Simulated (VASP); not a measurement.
# ZrSiO4 (Zircon) (I4_1/amd) in VASP: notebook

Runs on ZrSiO4 (Zircon). Level: PBE. Tasks: relaxation of cell and atoms.

Everything below comes from runs of VASP 6.6.1. Logs are shortened: lines on timing, memory, paths and dates and some standing lists are left out, and cuts for length are marked.

## 1. Starting point

The structure is tetragonal, space group I4_1/amd (No. 141). Conventional cell: a = 6.607 Å, b = 6.607 Å, c = 5.982 Å, α = 90.00°, β = 90.00°, γ = 90.00°. Around Zr (site symmetry -4m2) lie 8 O at 2.13 to 2.27 Å. Si (site symmetry -4m2) is surrounded by 4 O at 1.62 Å. O (site symmetry m) has 1 Si at 1.62 Å as nearest neighbours.

## 2. Relaxation of cell and atoms, PBE, target pressure 8.46 GPa, at which the enthalpy is minimised

INCAR reads:

```
PREC = Accurate
ENCUT = 600
EDIFF = 1E-6
ISMEAR = 0
SIGMA = 0.03
LREAL = False
LASPH = True
NELM = 80
ALGO = Normal
ISIF = 3
LWAVE = False
LCHARG = False
GGA = PE
IBRION = 2
NSW = 90
EDIFFG = -0.01
PSTRESS = 84.6
KPAR = 4
```

KPOINTS reads:

```
regular mesh
0
Gamma
  6 6 6
```

POSCAR reads:

```
ZrSiO4
1.0
   -3.3035000000      3.3035000000      2.9910000000
    3.3035000000     -3.3035000000      2.9910000000
    3.3035000000      3.3035000000     -2.9910000000
Zr Si O
2 2 8
Direct
    0.7500000000      0.2500000000      0.5000000000
    0.0000000000      0.0000000000      0.0000000000
    0.2500000000      0.7500000000      0.5000000000
    0.5000000000      0.5000000000      0.0000000000
    0.1364000000      0.3203000000      0.8161000000
    0.0703000000      0.7542000000      0.6839000000
    0.5042000000      0.3203000000      0.1839000000
    0.0703000000      0.3864000000      0.3161000000
    0.6136000000      0.9297000000      0.6839000000
    0.6797000000      0.8636000000      0.1839000000
    0.2458000000      0.9297000000      0.3161000000
    0.6797000000      0.4958000000      0.8161000000
```

Potentials or basis: VASP PAW PBE potentials, release 64 (Zr_sv, Si, O).

Started as:

```
cat potpaw_PBE.64/Zr_sv/POTCAR potpaw_PBE.64/Si/POTCAR potpaw_PBE.64/O/POTCAR > POTCAR
mpirun -np 4 vasp_std > vasp.out
```

OUTCAR:

```text
PREC = Accurate
   ENCUT = 600
   EDIFF = 1E-6
   ISMEAR = 0
   LREAL = False
   LASPH = True
   NELM = 80
   ISIF = 3
   GGA = PE
   IBRION = 2
   NSW = 90
   EDIFFG = -0.01
   PSTRESS = 84.6

 ion  position               nearest neighbor table
   1  0.750  0.250  0.500-   5 2.13  10 2.13   7 2.13  12 2.13   6 2.27  11 2.27   9 2.27   8 2.27
                             3 2.99   3 2.99   2 3.63   2 3.63   2 3.63   2 3.63
   2  0.000  0.000  0.000-   8 2.13   9 2.13   6 2.13  11 2.13   7 2.27  12 2.27   5 2.27  10 2.27
                             4 2.99   4 2.99   1 3.63   1 3.63   1 3.63   1 3.63
   3  0.250  0.750  0.500-   6 1.62  11 1.62   9 1.62   8 1.62   1 2.99   1 2.99
   4  0.500  0.500  0.000-   7 1.62  12 1.62  10 1.62   5 1.62   2 2.99   2 2.99
   5  0.136  0.320  0.816-   4 1.62   1 2.13   2 2.27
   6  0.070  0.754  0.684-   3 1.62   2 2.13   1 2.27
   7  0.504  0.320  0.184-   4 1.62   1 2.13   2 2.27
   8  0.070  0.386  0.316-   3 1.62   2 2.13   1 2.27
   9  0.614  0.930  0.684-   3 1.62   2 2.13   1 2.27
  10  0.680  0.864  0.184-   4 1.62   1 2.13   2 2.27
  11  0.246  0.930  0.316-   3 1.62   2 2.13   1 2.27
  12  0.680  0.496  0.816-   4 1.62   1 2.13   2 2.27

  LATTYP: Found a body centered tetragonal cell.
 ALAT       =     6.6070000000
 C/A-ratio  =     0.9054033601

  Lattice vectors:

 A1 = (  -3.3035000000,   3.3035000000,   2.9910000000)
 A2 = (   3.3035000000,  -3.3035000000,   2.9910000000)
 A3 = (   3.3035000000,   3.3035000000,  -2.9910000000)

Analysis of symmetry for initial positions (statically):
=====================================================================
 Subroutine PRICEL returns:
 Original cell was already a primitive cell.

 Routine SETGRP: Setting up the symmetry group for a
 body centered tetragonal supercell.

 Subroutine GETGRP returns: Found 16 space group operations
 (whereof  8 operations were pure point group operations)
 out of a pool of 16 trial point group operations.

The static configuration has the point symmetry D_2d.
 The point group associated with its full space group is D_4h.

Analysis of symmetry for dynamics (positions and initial velocities):
=====================================================================
 Subroutine PRICEL returns:
 Original cell was already a primitive cell.

 Routine SETGRP: Setting up the symmetry group for a
 body centered tetragonal supercell.

 Subroutine GETGRP returns: Found 16 space group operations
 (whereof  8 operations were pure point group operations)
 out of a pool of 16 trial point group operations.

The dynamic configuration has the point symmetry D_2d.
 The point group associated with its full space group is D_4h.

 Subroutine INISYM returns: Found 16 space group operations
 (whereof  8 operations are pure point group operations),
 and found     1 'primitive' translations

----------------------------------------------------------------------------------------

                                     Primitive cell

  volume of cell :     130.5645

  direct lattice vectors                    reciprocal lattice vectors
    -3.303500000  3.303500000  2.991000000     0.000000000  0.151354624  0.167168171
     3.303500000 -3.303500000  2.991000000     0.151354624  0.000000000  0.167168171
     3.303500000  3.303500000 -2.991000000     0.151354624  0.151354624  0.000000000

  length of vectors
     5.547279108  5.547279108  5.547279108     0.225507028  0.225507028  0.214047762

  position of ions in fractional coordinates (direct lattice)
     0.750000000  0.250000000  0.500000000
     0.000000000  0.000000000  0.000000000
     0.250000000  0.750000000  0.500000000
     0.500000000  0.500000000  0.000000000
     0.136400000  0.320300000  0.816100000
     0.070300000  0.754200000  0.683900000
     0.504200000  0.320300000  0.183900000
     0.070300000  0.386400000  0.316100000
     0.613600000  0.929700000  0.683900000
     0.679700000  0.863600000  0.183900000
     0.245800000  0.929700000  0.316100000
     0.679700000  0.495800000  0.816100000

  ion indices of the primitive-cell ions
   primitive index   ion index
                 1           1
                 2           2
                 3           3
                 4           4
                 5           5
                 6           6
                 7           7
                 8           8
                 9           9
                10          10
                11          11
                12          12

----------------------------------------------------------------------------------------

 KPOINTS: regular mesh

Automatic generation of k-mesh.
 Grid dimensions read from file:
 generate k-points for:    6    6    6

 Generating k-lattice:

  Cartesian coordinates                     Fractional coordinates (reciprocal lattice)
     0.000000000  0.025225771  0.027861362     0.166666667  0.000000000 -0.000000000
     0.025225771  0.000000000  0.027861362     0.000000000  0.166666667 -0.000000000
     0.025225771  0.025225771  0.000000000     0.000000000  0.000000000  0.166666667

  Length of vectors
     0.037584505  0.037584505  0.035674627

  Shift w.r.t. Gamma in fractional coordinates (k-lattice)
     0.000000000  0.000000000  0.000000000

 Subroutine IBZKPT returns following result:
 ===========================================

 Found     30 irreducible k-points:

 Following reciprocal coordinates:
            Coordinates               Weight
  0.000000  0.000000  0.000000      1.000000
  0.166667  0.000000  0.000000      8.000000
  0.333333  0.000000  0.000000      8.000000
  0.500000  0.000000  0.000000      4.000000
  0.166667  0.166667  0.000000      8.000000
  0.333333  0.166667 -0.000000     16.000000
[... 16 lines left out ...]
 -0.333333 -0.333333  0.166667      8.000000
 -0.166667 -0.333333  0.166667      8.000000
 [... further k-points ...]
   k-points           NKPTS =     30   k-points in BZ     NKDIM =     30   number of bands    NBANDS=     48
   number of dos      NEDOS =    301   number of ions     NIONS =     12
   total plane-waves  NPLWV = 110592
   dimension x,y,z NGX =    48 NGY =   48 NGZ =   48
   dimension x,y,z NGXF=    96 NGYF=   96 NGZF=   96
   ions per type =               2   2   8
   NGX,Y,Z   is equivalent  to a cutoff of  14.39, 14.39, 14.39 a.u.
   NGXF,Y,Z  is equivalent  to a cutoff of  28.77, 28.77, 28.77 a.u.
 SYSTEM =  unknown system
   PREC   = accura    normal or accurate (medium, high low for compatibility)
   ISTART =      0    job   : 0-new  1-cont  2-samecut
   ICHARG =      2    charge: 1-file 2-atom 10-const
   ISPIN  =      1    spin polarized calculation?
   LNONCOLLINEAR =      F non collinear calculations
   LSORBIT =      F    spin-orbit coupling
   LASPH  =      T    aspherical Exc in radial PAW
   ENCUT  =  600.0 eV  44.10 Ry    6.64 a.u.  11.08 11.08 11.08*2*pi/ulx,y,z
   NELM   =     80;   NELMIN=  2; NELMDL= -5     # of ELM steps
   EDIFF  = 0.1E-05   stopping-criterion for ELM
   LREAL  =      F    real-space projection
   EDIFFG = -.1E-01   stopping-criterion for IOM
   NSW    =     90    number of steps for IOM
   IBRION =      2    ionic relax: 0-MD 1-quasi-New 2-CG
   NFREE  =      1    steps in history (QN), initial steepest desc. (CG)
   ISIF   =      3    stress and relaxation
   ISYM   =      2    0-nonsym 1-usesym 2-fastsym
   POTIM  = 0.5000    time-step for ionic-motion
   TEBEG  =    0.0;   TEEND  =   0.0 temperature during run
   PSTRESS=   84.6 pullay stress
   NELECT =      80.0000    total number of electrons
   NUPDOWN=      -1.0000    fix difference up-down
   EMIN   =  10.00;   EMAX   =-10.00  energy-range for DOS
   EFERMI =   0.00;   METHOD = LEGACY
   ISMEAR =     0;   SIGMA  =   0.03  broadening in eV -4-tet -1-fermi 0-gaus
   EFERMI_NEDOS =   21; number of points for ismear=-14 and -15
   IALGO  =     38    algorithm
   IMIX   =      4    mixing-type and parameters
     AMIX     =   0.40;   BMIX     =  1.00
     AMIX_MAG =   1.60;   BMIX_MAG =  1.00
  volume/ion in A,a.u.               =      10.88        73.42
  Fermi-wavevector in a.u.,A,eV,Ry     =   1.390475  2.627617 26.305782  1.933420
  Thomas-Fermi vector in A             =   2.514406
   LORBIT       =      0    0 simple, 1 ext, 2 COOP (PROOUT), +10 PAW based schemes
   GGA     = PE    functional components
   LHFCALC =     F    Hartree Fock is set to
   AEXX    =    0.0000 exact exchange contribution
   IVDW    =     0    specifies the selected vdW correction
   LEPSILON=     F    determine dielectric tensor
   LRPA    =     F    only Hartree local field effects (RPA)
 conjugate gradient relaxation of ions
 non-spin polarized calculation
 Gauss-broadening in eV      SIGMA  =   0.03
  energy-cutoff  :      600.00
  volume of cell :      130.56
 maximum number of plane-waves:      4392
 NGX is ok and might be reduce to    48
   NGX = 23   NGY = 23   NGZ = 23

--------------------------------------- Ionic step        1  -------------------------------------------

 number of electron      80.0000006 magnetization

 Free energy of the ion-electron system (eV)
  ---------------------------------------------------
  ext. energy  EPLUGINS =         0.00000000
  ---------------------------------------------------
  free energy    TOTEN  =      -105.14587433 eV

  energy without entropy =     -105.14587433  energy(sigma->0) =     -105.14587433

------------------------ aborting loop because EDIFF is reached ----------------------------------------

  FORCE on cell =-STRESS in cart. coord.  units (eV):
  Direction    XX          YY          ZZ          XY          YZ          ZX
  --------------------------------------------------------------------------------------
  -------------------------------------------------------------------------------------
  Total        5.2756282      5.2756282      5.8425394      0.0000000     -0.0000000      0.0000000
  in kB       64.7380687     64.7380687     71.6947251      0.0000000     -0.0000000      0.0000000
  external PRESSURE =     -17.5430459 kB  Pullay stress =      84.6000000 kB
[... 273 lines left out ...]
  enthalpy is  TOTEN    =       -98.2724481057 eV   P V=        6.8232021351

--------------------------------------- Ionic step        7  -------------------------------------------

 number of electron      79.9999998 magnetization

 Free energy of the ion-electron system (eV)
  ---------------------------------------------------
  ext. energy  EPLUGINS =         0.00000000
  ---------------------------------------------------
  free energy    TOTEN  =      -105.09595928 eV

  energy without entropy =     -105.09595928  energy(sigma->0) =     -105.09595928

 E-fermi :   5.0551     XC(G=0): -11.0834

 val. band max:        4.8879056220   @ k =   0.0000   0.0000   0.0000
 cond. band min:       9.7189094674   @ k =   0.3333   0.1667   0.1667
 fundamental gap:      4.8310038454
 Fermi energy:         5.0551096324

 k-point     1 :       0.0000    0.0000    0.0000
  band No.  band energies     occupation
      1     -42.6045      2.00000
      2     -42.5739      2.00000
      3     -20.9283      2.00000
      4     -20.9283      2.00000
      5     -20.7872      2.00000
      6     -20.7347      2.00000
[... 1213 lines left out ...]
     47      12.1543      0.00000
     48      12.2291      0.00000

 [... further k-points ...]

------------------------ aborting loop because EDIFF is reached ----------------------------------------

  FORCE on cell =-STRESS in cart. coord.  units (eV):
  Direction    XX          YY          ZZ          XY          YZ          ZX
  --------------------------------------------------------------------------------------
  -------------------------------------------------------------------------------------
  Total        6.8910557      6.8910557      6.7264201      0.0000000      0.0000000      0.0000000
  in kB       85.4374936     85.4374936     83.3962898      0.0000000      0.0000000      0.0000000
  external PRESSURE =       0.1570924 kB  Pullay stress =      84.6000000 kB
[... 27 lines left out ...]
  FREE ENERGIE OF THE ION-ELECTRON SYSTEM (eV)
  ---------------------------------------------------
  free  energy   TOTEN  =      -105.0959592765 eV

  energy  without entropy=     -105.0959592765  energy(sigma->0) =     -105.09595928

  enthalpy is  TOTEN    =       -98.2724525758 eV   P V=        6.8235067007

 reached required accuracy - stopping structural energy minimisation
```

Run time: 3.4 min. Hardware: 4 MPI ranks of Intel Xeon 6975P-C (Granite Rapids), shared host; peak memory 0.47 GiB.

What came out:

```yaml
Free_energy: -105.0960 eV
Relaxed_volume: 10.77 Å³/atom
Relaxed_cell: a = 5.527 Å, b = 5.527 Å, c = 5.527 Å, α = 107.02°, β = 107.02°, γ = 114.50°
Space_group_after_relaxing_to_0.05_Å: I4_1/amd (No. 141)
Energy_change_on_relaxing_the_enthalpy_is_what_falls: +4.2 meV/atom
Ionic_steps: 7
Pressure_after_relaxing: 8.5 GPa
Largest_force_after_relaxing: 0.009 eV/Å
Band_gap_on_the_k_mesh: 4.83 eV, indirect (least direct gap 5.09 eV)
```

Forces in eV/Å, atoms in the order of the input:
```
Zr   0.000  0.000  0.000
Zr   0.000  0.000  0.000
Si   0.000  0.000  0.000
Si   0.000  0.000  0.000
O    0.000 -0.004  0.009
O    0.004  0.000  0.009
O    0.000  0.004  0.009
O   -0.004  0.000  0.009
O    0.000  0.004 -0.009
O    0.004  0.000 -0.009
O    0.000 -0.004 -0.009
O   -0.004  0.000 -0.009
```

Stress tensor (GPa, compression positive):
```
8.54 0.00 0.00
0.00 8.54 0.00
0.00 0.00 8.34
```

The path:
```csv
step,energy change (eV),largest force (eV/Å),pressure (GPa),volume (Å³)
1,0.0000,0.3677,6.71,130.56
2,0.1201,0.4768,9.73,128.33
3,0.0391,0.0621,8.14,129.46
4,0.0612,0.0621,9.00,129.03
5,0.0544,0.0463,8.77,129.16
6,0.0502,0.0122,8.50,129.22
7,0.0499,0.0094,8.48,129.23
```

Final structure:
```
Zr Si O
1.0
    -3.28703    3.28703    2.99006
     3.28703   -3.28703    2.99006
     3.28703    3.28703   -2.99006
Zr Si O
2 2 8
Direct
  0.75000 0.25000 0.50000
  0.00000 0.00000 0.00000
  0.25000 0.75000 0.50000
  0.50000 0.50000 0.00000
  0.13485 0.32023 0.81462
  0.07023 0.75562 0.68538
  0.50562 0.32023 0.18538
  0.07023 0.38485 0.31462
  0.61515 0.92977 0.68538
  0.67977 0.86515 0.18538
  0.24438 0.92977 0.31462
  0.67977 0.49438 0.81462
```

Caveat: the cell is relaxed towards a set pressure, so the enthalpy falls and the energy may rise. A k mesh can miss the band edges.

(Part 1 of 2 ends here.)
